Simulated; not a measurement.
## Si₃N₄: do the settings matter for the field gradients?

Cell: a COD entry, ions relaxed with PBE at fixed cell.

```cif
data_Si3N4
_symmetry_space_group_name_H-M 'P31c'
_symmetry_Int_Tables_number 159
_cell_length_a 7.7696
_cell_length_b 7.7696
_cell_length_c 5.6318
_cell_angle_alpha 90.000
_cell_angle_beta 90.000
_cell_angle_gamma 120.000
loop_
_atom_site_label
_atom_site_type_symbol
_atom_site_symmetry_multiplicity
_atom_site_Wyckoff_symbol
_atom_site_fract_x
_atom_site_fract_y
_atom_site_fract_z
Si1 Si 6 c 0.0823 0.5120 0.6910
Si7 Si 6 c 0.2535 0.1675 0.4841
N13 N 2 a 0.0000 0.0000 0.4851
N15 N 2 b 0.3333 0.6667 0.6331
N17 N 6 c 0.6557 0.6101 0.4639
N23 N 6 c 0.3158 0.3186 0.7309
```

One atom of each set is listed.

Reference run. Computed with an electronic-structure code: DFT, PBE, plane waves and PAW, scalar-relativistic, 420 eV cutoff, Γ-centred 4×4×5 k-points, Fermi–Dirac smearing 0.02 eV.

Question: The input is changed as follows: `total_charge`: not typed → -1; `accuracy`: not typed → low. What happens to V_zz (10²¹ V/m²) and η?

Answer: 

| site | V_zz reference | η reference | V_zz changed | η changed |
| --- | --- | --- | --- | --- |
| Si1 | 1.54 | 1.00 | -1.43 | 0.89 |
| Si7 | 0.88 | 0.72 | -1.04 | 0.74 |
| N13 | -5.54 | 0.00 | -5.54 | 0.00 |
| N15 | -3.83 | 0.00 | -3.79 | 0.00 |
| N17 | -4.59 | 0.12 | -4.48 | 0.15 |
| N23 | -4.43 | 0.11 | -4.38 | 0.13 |

The largest change of V_zz along a kept axis is on N17, from -4.59 to -4.48. The whole tensor moves most on Si7, by 0.77 along its most changed direction. In per cent, |V_zz| changes by -2 to 0 on N (all sites that start above 2). On Si1, Si7 the largest principal value lies along another axis in the second run, so the two V_zz can't be compared directly. The changed cell holds a charge of -1 on a uniform background, so it isn't the neutral crystal. It has an odd number of electrons and no spin polarisation, so the extra carrier is shared by both spins and spread out, where a real one carries spin and can localise. At these positions, which the reference run relaxed to, the changed run has forces up to 0.7 eV/Å, so its atoms aren't at their own equilibrium. The gap no longer holds the Fermi energy in the changed run, so its gradients also hang on the k-mesh and the smearing. In the changed run the accuracy preset is low, so its values aren't converged ones.

On the reference run: The database entry as given showed forces above 3 eV/Å or a pressure above 30 GPa, though relaxing it moves no atom far.

Of two timed runs behind this (inputs of 28 atoms), the shorter took 60 s of wall time and the longer 2.6 min, on one thread of Arm Neoverse V2. Launch command: `dft run input.yaml --threads 1 --pin off --max-ram 2560MiB --backend cpu --events-out ev --progress --plain --runs-dir out`. The hosts were shared, so the times are rough. The program was a development build.
